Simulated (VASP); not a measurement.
NbRu:

```xyz
2
Lattice="3.1840 0.0000 0.0000 0.0000 3.1840 0.0000 0.0000 0.0000 3.1840" Properties=species:S:1:pos:R:3 pbc="T T T"
Ru    1.5920    1.5920    1.5920
Nb    0.0000    0.0000    0.0000
```

```yaml
Program: VASP 6.6.1
Task: relaxation of cell and atoms
Functional: PBEsol
Potentials_or_basis: VASP PAW PBE potentials, release 64 (Ru_pv, Nb_sv)
Cutoff: 600 eV
k_mesh: 8 × 8 × 8
Occupations: fermi-dirac, width 0.05 eV
Spin: no spin polarisation
```

At the start: pressure -9.9 GPa; volume 16.14 Å³/atom.

**Question.** How do energy, volume and symmetry change on relaxing?

**Answer.** Over 4 steps the energy falls by 21.6 meV/atom and the volume is 15.47 Å³/atom (-4.2 %); space group Pm-3m (No. 221, to 0.05 Å).

The path:
| step | energy change (eV) | largest force (eV/Å) | pressure (GPa) | volume (Å³) |
| --- | --- | --- | --- | --- |
| 1 | 0.0000 | 0.0000 | -9.89 | 32.28 |
| 2 | 0.2491 | 0.0000 | 33.30 | 27.84 |
| 3 | -0.0431 | 0.0000 | -0.43 | 30.98 |
| 4 | -0.0431 | 0.0000 | -0.06 | 30.94 |

Final structure:
```xyz
2
Lattice="3.1392 0.0000 0.0000 0.0000 3.1392 0.0000 0.0000 0.0000 3.1392" Properties=species:S:1:pos:R:3 pbc="T T T"
Ru    1.5696    1.5696    1.5696
Nb    0.0000    0.0000    0.0000
```

Caveat: the PAW data sets were made with another functional, which shifts forces and pressure a little.

The PBEsol cell relaxation behind this (2 atoms in its input) took 2.3 min (wall time) on one MPI rank of Intel Xeon Platinum 8488C (Sapphire Rapids). Command: `mpirun -np 1 vasp_std > vasp.out`. The host was shared with other jobs.
